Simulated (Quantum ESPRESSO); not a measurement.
## CsI: zone-centre phonons and dielectric response under several settings

```xyz
2
Lattice="4.5667 0.0000 0.0000 0.0000 4.5667 0.0000 0.0000 0.0000 4.5667" Properties=species:S:1:pos:R:3 pbc="T T T"
Cs    0.0000    0.0000    0.0000
I     2.2833    2.2833    2.2833
```

All runs used Quantum ESPRESSO 7.5; k mesh 4 × 4 × 4, shifted; no spin polarisation; cutoff 952 eV; occupations smeared at first, fixed for the response.

| level | potentials | geometry | volume (Å³/atom) | pressure (GPa) | lowest optical mode without the field (cm⁻¹) | highest mode with the field (cm⁻¹) | ε∞ (mean) | ε0 (mean) | sum of the Born charges (e) |
| --- | --- | --- | --- | --- | --- | --- | --- | --- | --- |
| PBEsol | PseudoDojo 0.4.1 SR PBEsol standard | given cell, atoms relaxed | 47.62 | ? | ? | ? | ? | ? | ? |
| PBE | PseudoDojo 0.4.1 SR PBE standard | relaxed cell | 50.63 | 0.0 | 47 | 79 | 3.17 | 8.9 | 0.03 |

What stands in the row left open?

Pressure -0.5 GPa; lowest optical mode without the field 51 cm⁻¹; highest mode with the field 82 cm⁻¹; ε∞ 3.35; ε0 8.4; sum of the Born charges 0.04 e.

Timing: of two timed runs behind this, the shorter took 2.6 min of wall time and the longer 7 min, on one thread of Arm Neoverse V1. For example: PBE phonon run, 2.6 min. The hosts were shared with other jobs, which can slow a run.
